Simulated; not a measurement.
An input for MnS

The cell (2 atoms) is MnS as an experimental structure (space group Fm-3m). Source: COD entry 9005930; it may be a high-temperature, high-pressure or metastable form.

These are results of a development build ahead of 0.2.0, DFT, r2SCAN, PAW, plane waves, scalar-relativistic, not measurements.

```yaml
crystal:
  lattice:
    - [0.0, 2.61225, 2.61225]
    - [2.61225, 0.0, 2.61225]
    - [2.61225, 2.61225, 0.0]
  atoms:
    - { symbol: Mn, position: [0.0, 0.0, 0.0], spin: 4.5 }
    - { symbol: S, position: [0.5, 0.5, 0.5] }
magnetization:
  spin_polarized: true
hamiltonian:
  xc: r2scan
  pseudopotentials: { kind: paw }
basis:
  ecutwfc: 500
kpoints:
  mp_grid: { grid: [7, 7, 7] }
scf:
  occupations: { method: fixed }
  lower_state_search: "off"
  max_iter: 50
output:
  forces: true
  stress: true
```

r2SCAN tends to overstate moments and magnetic energies in itinerant metals. With one magnetic atom in the cell its copies can only be parallel; orders in a larger cell may lie lower. Only one magnetic start was run, with no search, so the state need not be the lowest.

Command:
```sh
dft run input.yaml --threads 2 --pin off --max-ram 5120MiB --backend cpu --events-out ev --progress --plain --runs-dir out
```

Machine: 2 threads of Arm Neoverse V2, on a shared host.

Q: Does the program run this input?

A: No, it refuses it: inconsistent input (scf.occupations.method, magnetization): a σ = 0 step fill (method: fixed, or a smearing width below the step floor) cannot realise an odd electron count (21) without a locked total moment — the per-k integer fill puts the same N_el/2 bands in each spin channel; set magnetization.spin_polarized: true with magnetization.spin_locking.lock_magnetization: hard and an odd magnetization.initial_magnetization (the unpaired electron then fills one channel), or use a smearing method with a finite width, such as fermi_dirac

Q: What has to change?

A: The setting at fault is “fixed occupations”: with Fermi–Dirac smearing of 0.1 eV and the automatic number of bands the same cell converges in 15 iterations, spin-polarised, site moments Mn1 4.45 μB, total 4.96 μB per cell, no gap on the k-mesh. Changes that cure it: Fermi–Dirac smearing of 0.1 eV (15 iterations).
